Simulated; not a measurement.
YSe, one cell by several methods

```yaml
crystal:
  lattice:
    - [0.00000, 2.87500, 2.87500]
    - [2.87500, 0.00000, 2.87500]
    - [2.87500, 2.87500, 0.00000]
  atoms:
    - { symbol: Y, position: [0.00000, 0.00000, 0.00000] }
    - { symbol: Se, position: [0.50000, 0.50000, 0.50000] }
```

Atoms are numbered in the order listed.

The cell is COD entry 1527462, as deposited and not checked against the literature; nothing was relaxed.

Spin polarisation is left out, and whether a magnetic state lies lower isn't shown here.

Levels of theory: DFT, PBE, PAW with the program's default frozen-core files, fully relativistic files with spin-orbit coupling; DFT, PBE, all-electron LAPW, Dirac equation with spin-orbit coupling.

For PAW: a Γ-centred 7×7×7 k mesh, Fermi–Dirac smearing of 0.03 eV, cutoff 420 eV, no spin polarisation. LAPW targets a basis error of 0.25 meV/atom. The runs share mesh, smearing and spin set-up. Plane-wave (PAW) pressures include the program's estimate of the Pulay term.

Stress and pressure are positive in compression.

Levels count from the Fermi level.

```json
{"quantity": "pressure (GPa)", "PAW": "0.89", "LAPW": "0.88"}
{"quantity": "highest filled level at Γ (eV)", "PAW": "-0.293", "LAPW": "-0.293"}
{"quantity": "lowest empty level at Γ (eV)", "PAW": "0.444", "LAPW": "0.443"}
{"quantity": "highest filled level at K (eV)", "PAW": "-0.650", "LAPW": "-0.650"}
{"quantity": "lowest empty level at K (eV)", "PAW": "2.428", "LAPW": "2.429"}
{"quantity": "highest filled level at L (eV)", "PAW": "-4.898", "LAPW": "-4.898"}
{"quantity": "lowest empty level at L (eV)", "PAW": "1.572", "LAPW": "1.571"}
```

PAW's pressure differs from the LAPW value by about 0.01 GPa or less.

Timing: of two timed runs behind this (inputs of 2 atoms), the shorter took 20 s of wall time and the longer 1.9 min, on one thread of Arm Neoverse V1. Launch command: `dft run input.yaml --threads 1 --pin off --max-ram 2048MiB --backend cpu --events-out ev --progress --plain --runs-dir out`. The hosts were shared, so the times are rough. The program was a development build.
